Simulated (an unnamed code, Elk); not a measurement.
# Where the states of BiF3 lie

```cif
data_structure
_symmetry_space_group_name_H-M 'Fm-3m'
_symmetry_Int_Tables_number 225
_cell_length_a 5.7853
_cell_length_b 5.7853
_cell_length_c 5.7853
_cell_angle_alpha 90.000
_cell_angle_beta 90.000
_cell_angle_gamma 90.000
_cell_volume 193.63
loop_
_atom_site_label
_atom_site_type_symbol
_atom_site_symmetry_multiplicity
_atom_site_Wyckoff_symbol
_atom_site_fract_x
_atom_site_fract_y
_atom_site_fract_z
_atom_site_occupancy
Bi1 Bi 4 a 0.00000 0.00000 0.00000 1
F1 F 4 b 0.50000 0.00000 0.00000 1
F2 F 8 c 0.25000 0.75000 0.75000 1
```

The runs use the primitive cell with vectors (0.000, 2.893, 2.893), (2.893, 0.000, 2.893), (2.893, 2.893, 0.000) Å, to which the k mesh refers.

The structure is an experimental refinement, used without relaxation.

No spin–orbit coupling, which matters for the heavy atoms here.

Method: DFT, PBE, all-electron APW+lo, Dirac cores, scalar-relativistic bands in Elk 11.2.3 with local patches.

Sampling and basis: a Γ-centred 8×8×8 k mesh, Fermi–Dirac smearing of 0.0136 eV, R·Kmax = 8 on the mean sphere radius, lmax = 10, no spin polarisation; the unnamed code's LAPW agrees with Elk's plain run of this crystal within 0.15 eV in the gap (where the two part, Elk's levels and gaps are left out).

Task: Which of the resolved shells contributes most in the top eV of the valence band?

Result: F p, with 86 % of all states there; Bi s follows with 1 %.

Task: Tabulate the density of states.

Result: States per eV and cell, averaged over 0.4 eV, from -9.5 to 5.7 eV, with energies (bin centres) from the valence-band top; empty bins are left out. The partial columns, the largest 4 alone, are parts inside the muffin-tin spheres by angular momentum, or the part between the spheres (interstitial), summed over atoms of an element.
```
E (eV)  total   F p  interstitial  Bi p  Bi s
  -9.4   1.36  0.19          0.32  0.00  0.83
  -9.0   2.28  0.30          0.52  0.00  1.41
  -8.6   0.94  0.10          0.20  0.00  0.60
  -8.2   0.42  0.03          0.08  0.00  0.28
  -7.9   0.17  0.01          0.03  0.00  0.12
  -7.5   0.02  0.00          0.00  0.00  0.02
  -5.2   0.16  0.10          0.04  0.01  0.00
  -4.8   1.46  0.95          0.38  0.12  0.00
  -4.4   3.56  2.38          0.87  0.26  0.01
  -4.0   4.46  3.08          1.02  0.28  0.01
  -3.6   3.41  2.42          0.72  0.18  0.02
  -3.2   2.50  1.90          0.46  0.08  0.01
  -2.8   3.75  3.06          0.57  0.05  0.01
  -2.5   4.85  4.13          0.62  0.03  0.01
  -2.1   2.85  2.41          0.33  0.01  0.06
  -1.7   2.57  1.89          0.30  0.01  0.35
  -1.3   1.60  1.17          0.17  0.01  0.23
  -0.9   1.39  1.12          0.20  0.03  0.03
  -0.5   7.31  6.22          0.89  0.07  0.07
  -0.2   6.51  5.65          0.72  0.03  0.07
   0.2   0.32  0.29          0.03  0.00  0.00
   4.1   0.22  0.02          0.08  0.10  0.00
   4.5   1.48  0.22          0.48  0.67  0.01
   4.9   2.38  0.44          0.73  1.06  0.01
   5.2   1.05  0.22          0.31  0.47  0.00
   5.6   2.65  0.53          0.73  1.32  0.00
```

Wall time with 4 atoms in the input: unnamed code, 31 s, on one thread (processor not recorded). Time covers all that its run computed. The unnamed code was a development build.
